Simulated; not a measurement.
**Calculated ¹⁷O NMR of the central transition for Na2PH3O5**

Cell: a computed structure from the Materials Project (it need not be an observed phase), atoms as given.

```cif
data_Na2PH3O5
_symmetry_space_group_name_H-M 'P-1'
_symmetry_Int_Tables_number 2
_cell_length_a 5.6849
_cell_length_b 5.7677
_cell_length_c 8.0524
_cell_angle_alpha 104.268
_cell_angle_beta 108.556
_cell_angle_gamma 101.689
loop_
_atom_site_label
_atom_site_type_symbol
_atom_site_symmetry_multiplicity
_atom_site_Wyckoff_symbol
_atom_site_fract_x
_atom_site_fract_y
_atom_site_fract_z
Na1 Na 2 i 0.4836 0.3341 0.7856
Na3 Na 2 i 0.2637 0.7226 0.5635
H5 H 2 i 0.2502 0.1394 0.0602
H7 H 2 i 0.1981 0.7139 0.8826
H9 H 2 i 0.0579 0.4259 0.8447
P P 2 i 0.1286 0.0868 0.2934
O13 O 2 i 0.1928 0.2873 0.4792
O15 O 2 i 0.8351 0.0120 0.1663
O17 O 2 i 0.2200 0.8577 0.3101
O19 O 2 i 0.2979 0.2307 0.1968
O21 O 2 i 0.2301 0.5578 0.9027
```

One atom of each set is listed.

The numbers come from a DFT calculation (PBE, plane waves and PAW, scalar-relativistic, 420 eV cutoff, Γ-centred 5×4×3 k-points, Fermi–Dirac smearing 0.02 eV).

¹⁷O has I = 5/2 and Q = -25.58 mb (Pyykkö 2018); at 16.4 T its Larmor frequency is ν₀ = 94.7 MHz. Only the quadrupole interaction is simulated: positions count from each site's isotropic chemical shift, and J coupling is left out, as are shift anisotropy and dipolar coupling, which fast spinning averages.

Question: What does the ¹⁷O spectrum (fast magic-angle spinning) show for each site?

Answer: 

```json
{"site": "O13", "first shell": "1 P at 1.53 Å; also 4 Na at 2.35–3.23 Å", "C_Q (MHz)": "-5.11", "η": "0.06", "P_Q (MHz)": "5.11", "δ_QIS (ppm)": "-17.5", "breadth (kHz)": "3.61"}
{"site": "O15", "first shell": "1 P at 1.56 Å; also 2 H at 1.67–1.75 Å, 2 Na at 2.60–2.62 Å", "C_Q (MHz)": "-5.04", "η": "0.18", "P_Q (MHz)": "5.07", "δ_QIS (ppm)": "-17.2", "breadth (kHz)": "3.66"}
{"site": "O17", "first shell": "1 P at 1.53 Å; also 1 H at 1.85 Å, 3 Na at 2.32–3.08 Å", "C_Q (MHz)": "-5.25", "η": "0.11", "P_Q (MHz)": "5.26", "δ_QIS (ppm)": "-18.5", "breadth (kHz)": "3.87"}
{"site": "O19", "first shell": "1 H at 1.01 Å, 1 P at 1.64 Å, angle 115°; also 2 Na at 2.51–2.53 Å", "C_Q (MHz)": "-7.07", "η": "0.88", "P_Q (MHz)": "7.93", "δ_QIS (ppm)": "-42.1", "breadth (kHz)": "8.92"}
{"site": "O21", "first shell": "2 H at 0.99 Å, angle 107°; also 3 Na at 2.36–3.15 Å", "C_Q (MHz)": "8.06", "η": "0.85", "P_Q (MHz)": "8.98", "δ_QIS (ppm)": "-54.0", "breadth (kHz)": "11.5"}
```

δ_QIS = −(ν_Q²/30ν₀²)[I(I+1) − 3/4](1 + η²/3) × 10⁶ ppm with ν_Q = 3|C_Q|/[2I(2I−1)]; it falls as 1/B₀² in ppm, and the breadth as 1/B₀ in kHz.

At O13, O15 and O17 V_zz points along its bond to P (within 3°) in each case.

Run time: the run behind this (22 atoms in its input) took 38 s on one thread of Arm Neoverse V2. The command was `dft run input.yaml --threads 1 --pin off --max-ram 2560MiB --backend cpu --events-out ev --progress --plain --runs-dir out`. The host was shared with other jobs. The program was a development build.
